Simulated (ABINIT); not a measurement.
TiO:

```xyz
2
Lattice="3.0310 0.0000 0.0000 -1.5155 2.6249 0.0000 0.0000 0.0000 3.2377" Properties=species:S:1:pos:R:3 pbc="T T T"
Ti    1.5155    0.8750    0.0000
O     0.0000    0.0000    1.6188
```

| Quantity | Value |
| --- | --- |
| Program | ABINIT 10.8.3 (patched build) |
| Task | relaxation of cell and atoms |
| Functional | LDA |
| Potentials or basis | PseudoDojo NC SR LDA v0.4.1 standard |
| Cutoff | 1143 eV |
| k mesh | 8 × 8 × 6 |
| Occupations | fermi-dirac, width 0.05 eV |
| Spin | no spin polarisation |

At the start: pressure -45.3 GPa; volume 12.88 Å³/atom.

Task: Where does the relaxation end?

Result: Over 10 steps the energy falls by 771.0 meV/atom and the volume is 9.13 Å³/atom (-29.1 %); space group P-6m2 (No. 187, to 0.05 Å).

The path:
| step | energy change (eV) | largest force (eV/Å) | pressure (GPa) | volume (Å³) |
| --- | --- | --- | --- | --- |
| 1 | 0.0000 | 0.0000 | -45.25 | 25.76 |
| 2 | -0.9378 | 0.0000 | -36.73 | 22.35 |
| 3 | -0.9897 | 0.0000 | 70.09 | 15.42 |
| 4 | -1.5034 | 0.0000 | -12.20 | 19.14 |
| 5 | -1.5400 | 0.0000 | -2.75 | 18.44 |
| 6 | -1.5419 | 0.0000 | 0.30 | 18.24 |
| 7 | -1.5419 | 0.0000 | 0.09 | 18.25 |
| 8 | -1.5419 | 0.0000 | -0.03 | 18.26 |
| 9 | -1.5419 | 0.0000 | -0.01 | 18.26 |
| 10 | -1.5419 | 0.0000 | 0.00 | 18.26 |

Final structure:
```
Ti O
1.0
     2.76341    0.00000    0.00000
    -1.38171    2.39318    0.00000
     0.00000    0.00000    2.76114
Ti O
1 1
Direct
  0.66667 0.33333 0.00000
  0.00000 0.00000 0.50000
```

Caveat: the volume moved by over 15 %; the volume moved by -29 % from the deposited cell, more than functionals usually miss.

Run time: the LDA cell relaxation behind this (2 atoms in its input) took 77 s on 4 MPI ranks of Intel Xeon 6975P-C (Granite Rapids). The command was `mpirun --bind-to none -np 4 abinit run.abi > log 2>&1`. The host was shared with other jobs, which can slow a run.
